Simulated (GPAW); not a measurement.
Crystal: BaPbO3.

```
CELL_PARAMETERS angstrom
4.36222 0.00000 0.00000
0.00000 4.36222 0.00000
0.00000 0.00000 4.36222
ATOMIC_POSITIONS crystal
Pb 0.00000 0.00000 0.00000
Ba 0.50000 0.50000 0.50000
O 0.50000 0.00000 0.00000
O 0.00000 0.00000 0.50000
O 0.00000 0.50000 0.00000
```

The cell comes from a database or a generator and needn't be the stable form of this composition.

```yaml
Program: GPAW 26.7.0
Task: relaxation of cell and atoms
Functional: PBEsol
Dispersion: D4
Potentials_or_basis: PAW data sets generated in the run's folder for this functional
Cutoff: 800 eV
Basis: pw
k_mesh: 6 × 6 × 6
Occupations: fermi-dirac, width 0.05 eV
Spin: no spin polarisation
```

At the start: pressure -7.1 GPa; volume 16.60 Å³/atom.

Problem. Where does the relaxation end?

Solution. Over 4 steps the energy falls by 27.5 meV/atom and the volume is 15.48 Å³/atom (-6.8 %); space group Pm-3m (No. 221, to 0.05 Å).

The path:
```tsv
step	energy change (eV)	largest force (eV/Å)	pressure (GPa)	volume (Å³)
1	0.0000	0.0000	-7.12	83.01
2	-0.0223	0.0000	-6.61	82.49
3	-0.1341	0.0000	1.22	76.54
4	-0.1373	0.0000	-0.15	77.38
```

Final structure:
```
Pb Ba O
1.0
     4.26136    0.00000    0.00000
     0.00000    4.26136    0.00000
     0.00000    0.00000    4.26136
Pb Ba O
1 1 3
Direct
  0.00000 0.00000 0.00000
  0.50000 0.50000 0.50000
  0.50000 0.00000 0.00000
  0.00000 0.00000 0.50000
  0.00000 0.50000 0.00000
```

Caveat: the real-space grid changes only in steps as the cell moves; pairwise dispersion overbinds metals, which lowers pressure and volume.

Cost: the PBEsol+D4 cell relaxation behind this (5 atoms in its input) took 5.8 min on one thread of Arm Neoverse N1. The host was shared with other jobs, which can slow a run.
